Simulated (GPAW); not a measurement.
# ZrO2 (Fm-3m) in GPAW: notebook, part 2 of 2

GPAW 26.7.0.

**4. Relaxation of cell and atoms, RPBE**

Contents of run.py:

```python
from ase import Atoms
from ase.filters import FrechetCellFilter
from ase.io import write
from ase.optimize import LBFGS
from gpaw import GPAW, PW

atoms = Atoms(['Zr', 'O', 'O'],
              cell=[[0.0, 2.5450727058, 2.5450727058],
                    [2.5450727058, 0.0, 2.5450727058],
                    [2.5450727058, 2.5450727058, 0.0]],
              scaled_positions=[[0.0, 0.0, 0.0],
                                [0.75, 0.75, 0.75],
                                [0.25, 0.25, 0.25]],
              pbc=True)

calc = GPAW(mode=PW(800),
            xc='RPBE',
            kpts={'size': (9, 9, 9), 'gamma': True},
            occupations={'name': 'fermi-dirac', 'width': 0.05},
            nbands=24,
            convergence={'density': 1e-05, 'forces': 0.0001},
            maxiter=150,
            txt='gpaw.txt')
atoms.calc = calc
opt = LBFGS(FrechetCellFilter(atoms), trajectory='relax.traj', logfile='-')
done = opt.run(fmax=0.05, steps=60)
calc.write('gs.gpw')
write('result.traj', atoms)
print('Converged:', done)
print('Cell:', atoms.cell.cellpar().round(4))
print('Volume:', round(atoms.get_volume(), 4))
print(atoms.get_scaled_positions().round(5))
```

Potentials or basis: the program's PAW data sets (release 1.2.1) made for this functional, pw.

Command:

```console
$ OMP_NUM_THREADS=1 python run.py
```

gpaw.txt:

```text
__  _  _
 | _ |_)|_||  |
 |__||  | ||/\| - 26.7.0

Input parameters:
  mode=PW(ecut=800.0),
  convergence={'density': 1e-05, 'forces': 0.0001},
  kpts=MonkhorstPack(size=(9, 9, 9), gamma=True),
  maxiter=150,
  nbands=24,
  occupations=Occupations(name='fermi-dirac', width=0.05),
  xc=XC(name='RPBE')

Diagonalizing LCAO Hamiltonian
Converting LCAO to pw mode

                   O

           O

       Zr

Atoms  # Å, Bohr magnetons
|   | symbol |        x |        y |        z |    initial magnetic moments |
|---|--------|----------|----------|----------|-----------------------------|
[... 569 lines left out ...]
|---|--------|-----------|-----------|-----------|-----------------------------|
| 0 |     Zr | -0.000000 | -0.000000 | -0.000000 | ( 0.0000,  0.0000,  0.0000) |
| 1 |      O |  3.853561 |  3.853561 |  3.853561 | ( 0.0000,  0.0000,  0.0000) |
| 2 |      O |  1.284520 |  1.284520 |  1.284520 | ( 0.0000,  0.0000,  0.0000) |

Unit cell  # Å
| periodic |         x |        y |         z |  lengths |    angles |
|----------|-----------|----------|-----------|----------|-----------|
|      yes | -0.000000 | 2.569041 |  2.569041 | 3.633172 | 60.000000 |
|      yes |  2.569041 | 0.000000 |  2.569041 | 3.633172 | 60.000000 |
|      yes |  2.569041 | 2.569041 | -0.000000 | 3.633172 | 60.000000 |

Number of symmetries: 48
Symmetry operations  # r_c * U_cc + t_c -> r_c
|    | kind |            matrix            |
|----|------|------------------------------|
|  0 |  σ   |  1, 0, 0,  1, 0,-1,  1,-1, 0 |
|  1 |  C2  |  1, 0, 0,  1,-1, 0,  1, 0,-1 |
|  2 |  E   |  1, 0, 0,  0, 1, 0,  0, 0, 1 |
|  3 |  σ   |  1, 0, 0,  0, 0, 1,  0, 1, 0 |
|  4 |  C4  |  1, 0,-1,  1, 0, 0,  1,-1, 0 |
|  5 |  S6  |  1, 0,-1,  1,-1, 0,  1, 0, 0 |
|  6 |  σ   |  1, 0,-1,  0, 1,-1,  0, 0,-1 |
|  7 |  C3  |  1, 0,-1,  0, 0,-1,  0, 1,-1 |
|  8 |  S6  |  1,-1, 0,  1, 0, 0,  1, 0,-1 |
[... 236 lines left out ...]
Stress tensor  # eV/Ang^3
|         x |         y |         z |
|-----------|-----------|-----------|
| -0.001059 | -0.000000 |  0.000000 |
| -0.000000 | -0.001059 |  0.000000 |
|  0.000000 |  0.000000 | -0.001059 |

Forces  # eV/Ang
|        x |        y |        z |
|----------|----------|----------|
|  0.00000 | -0.00000 |  0.00000 |  # Zr   0
|  0.00000 | -0.00000 | -0.00000 |  # O    1
| -0.00000 |  0.00000 |  0.00000 |  # O    2

# Writing to gs.gpw (mode='')
```

stdout:

```text
Step          Energy          fmax
LBFGS:    0      -26.643406        0.472705
LBFGS:    1      -26.651917        0.359186
LBFGS:    2      -26.664446        0.011971
Converged: True
Cell: [ 3.6332  3.6332  3.6332 60.     60.     60.    ]
Volume: 33.9112
[[0.   0.   0.  ]
 [0.75 0.75 0.75]
 [0.25 0.25 0.25]]
```

What came out:

- Free energy: -26.6644 eV
- Relaxed volume: 11.30 Å³/atom
- Relaxed cell: a = 3.633 Å, b = 3.633 Å, c = 3.633 Å, α = 60.00°, β = 60.00°, γ = 60.00°
- Space group after relaxing (to 0.05 Å): Fm-3m (No. 225)
- Energy gained by relaxing: 7.0 meV/atom
- Ionic steps: 3
- Pressure after relaxing: 0.2 GPa
- Band gap on the k mesh: 3.37 eV, indirect (least direct gap 3.84 eV)

The path:
```tsv
step	energy change (eV)	largest force (eV/Å)	pressure (GPa)	volume (Å³)
1	0.0000	0.0000	6.89	32.97
2	-0.0085	0.0000	5.20	33.19
3	-0.0210	0.0000	0.17	33.91
```

Final structure:
```
Zr O
1.0
     0.00000    2.56904    2.56904
     2.56904    0.00000    2.56904
     2.56904    2.56904    0.00000
Zr O
1 2
Direct
  0.00000 0.00000 0.00000
  0.75000 0.75000 0.75000
  0.25000 0.25000 0.25000
```

Caveat: the real-space grid changes only in steps as the cell moves; an odd mesh through Γ misses points on the zone boundary, where band edges often lie. Expect the measured gap to be larger: semilocal functionals such as RPBE lack the derivative discontinuity.

**5. Relaxation of cell and atoms, revPBE**

Contents of run.py:

```python
from ase.filters import FrechetCellFilter
from ase.io import read, write
from ase.optimize import FIRE
from gpaw import GPAW, PW

atoms = read('ZrO2.xyz')

calc = GPAW(mode=PW(800),
            xc='revPBE',
            kpts={'size': (9, 9, 9), 'gamma': True},
            occupations={'name': 'fermi-dirac', 'width': 0.05},
            nbands=24,
            convergence={'density': 1e-05, 'forces': 0.0001},
            maxiter=150,
            txt='gpaw.txt')
atoms.calc = calc
opt = FIRE(FrechetCellFilter(atoms), trajectory='relax.traj', logfile='-')
done = opt.run(fmax=0.01, steps=100)
calc.write('gs.gpw')
write('result.traj', atoms)
print('Converged:', done)
print('Cell:', atoms.cell.cellpar().round(4))
print('Volume:', round(atoms.get_volume(), 4))
print(atoms.get_scaled_positions().round(5))
```

Contents of ZrO2.xyz:

```xyz
3
Lattice="0.0000000000 2.5450727058 2.5450727058 2.5450727058 0.0000000000 2.5450727058 2.5450727058 2.5450727058 0.0000000000" Properties=species:S:1:pos:R:3 pbc="T T T"
Zr     0.0000000000      0.0000000000      0.0000000000
O      3.8176090587      3.8176090587      3.8176090587
O      1.2725363529      1.2725363529      1.2725363529
```

Command:

```console
$ OMP_NUM_THREADS=1 python run.py
```

Results (log left out):

```yaml
Free_energy: -26.8496 eV
Relaxed_volume: 11.25 Å³/atom
Relaxed_cell: a = 3.627 Å, b = 3.627 Å, c = 3.627 Å, α = 60.00°, β = 60.00°, γ = 60.00°
Space_group_after_relaxing_to_0.05_Å: Fm-3m (No. 225)
Energy_gained_by_relaxing: 4.5 meV/atom
Ionic_steps: 12
Pressure_after_relaxing: -0.1 GPa
Band_gap_on_the_k_mesh: 3.37 eV, indirect (least direct gap 3.84 eV)
```

The path:
```tsv
step	energy change (eV)	largest force (eV/Å)	pressure (GPa)	volume (Å³)
1	0.0000	0.0000	5.49	32.97
2	-0.0039	0.0000	4.55	33.10
3	-0.0094	0.0000	2.87	33.32
4	-0.0131	0.0000	0.78	33.62
5	-0.0128	0.0000	-1.36	33.94
6	-0.0128	0.0000	-1.31	33.93
7	-0.0130	0.0000	-1.20	33.92
8	-0.0131	0.0000	-1.05	33.89
9	-0.0132	0.0000	-0.86	33.86
10	-0.0134	0.0000	-0.63	33.83
11	-0.0135	0.0000	-0.37	33.79
12	-0.0135	0.0000	-0.10	33.75
```

Final structure:
```yaml
crystal:
  lattice:
    - [0.00000, 2.56498, 2.56498]
    - [2.56498, 0.00000, 2.56498]
    - [2.56498, 2.56498, 0.00000]
  atoms:
    - { symbol: Zr, position: [0.00000, 0.00000, 0.00000] }
    - { symbol: O, position: [0.75000, 0.75000, 0.75000] }
    - { symbol: O, position: [0.25000, 0.25000, 0.25000] }
```

Levels at points of the mesh, in eV from the valence-band top:
| k point | band 9 | band 10 | band 11 | band 12 | band 13 | band 14 | band 15 | band 16 |
| --- | --- | --- | --- | --- | --- | --- | --- | --- |
| (0.00, 0.00, 0.00) | -5.03 | -0.47 | -0.47 | -0.47 | 3.37 | 3.37 | 6.60 | 9.10 |

Caveat: the real-space grid changes only in steps as the cell moves; an odd mesh through Γ misses points on the zone boundary, where band edges often lie. As with any semilocal functional, this revPBE gap is likely too small.

**6. Overview**

```csv
level,potentials or basis,cell,optimizer,fmax,max steps,target pressure,gap on the mesh (eV),pressure (GPa),relaxed volume (Å³/atom)
LDA,"the program's PAW data sets (release 1.2.1) made for this functional, pw",relaxed to 20 GPa,BFGS,0.02 eV/Å,60,20 GPa,3.59,19.7,-
PBEsol,"PAW data sets generated in the run's folder for this functional, pw",relaxed to -2 GPa,BFGS,0.01 eV/Å,40,-2 GPa,3.37,-2.0,-
RPBE,"the program's PAW data sets (release 1.2.1) made for this functional, pw",relaxed,LBFGS,0.05 eV/Å,60,-,3.37,0.2,11.30
revPBE,"the program's PAW data sets (release 1.2.1) made for this functional, pw",relaxed,FIRE,0.01 eV/Å,100,-,3.37,-0.1,11.25
```

Alike in all rows: task relaxation of cell and atoms; no spin polarisation; k mesh 9 × 9 × 9; cutoff (eV) 800; smearing fermi-dirac 0.05 eV.

Caveats: the real-space grid changes only in steps as the cell moves; an odd mesh through Γ misses points on the zone boundary, where band edges often lie.

Absolute energies hang on the potentials; compare differences alone.
